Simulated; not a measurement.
**RbH: strain energy, fitted**

RbH, Fm-3m, a = 6.044 Å. The program: PBE, PAW, 420 eV, Γ-centred 6×6×4 mesh on 4 atoms, Gaussian smearing 0.02 eV; no spin polarisation. Series: shear of c along a, cell held, atoms fixed by symmetry; x is the strain in per cent (engineering shear). The axes a, b, c are those of the computed cell (4.274, 4.274, 6.044 Å), along [1 1 0], [-1 1 0], [0 0 1] of the cell named above. y is the free energy over the unstrained cell, V0 = 27.604 Å³/atom. Symmetry makes y even in x.

```
x (%) y (meV/atom)
  0.0          0.00
  1.5          0.15
  3.0          0.62
  4.5          1.38
  6.0          2.45
  9.0             ?
```

Q: Fit y = c2 x² + c4 x⁴ to the other rows, turn c2 into a modulus, and predict the missing energy.

A: Least squares on the rows shown. y = 0.06854 x² − 1.379×10⁻⁵ x⁴. In eV per unit strain² c2 is 0.6854; this is the shear stiffness (E = ½ C V0 γ²): 2 × 0.6854 × 160.2 / (27.604) = 8.0 GPa. At x = 9.0 the fit asked for gives 5.46 meV/atom. The run gave 5.49 meV/atom, so the fit is 0.03 meV/atom too low, a small miss on the scale of the series. The form still works here, 50 % of the fitted range beyond its end.

Cost: 12 of the runs behind this (inputs of 4 atoms) took 2.1 to 13 s of wall time each (median 5 s), on one thread (processor not recorded). The program was a development build.
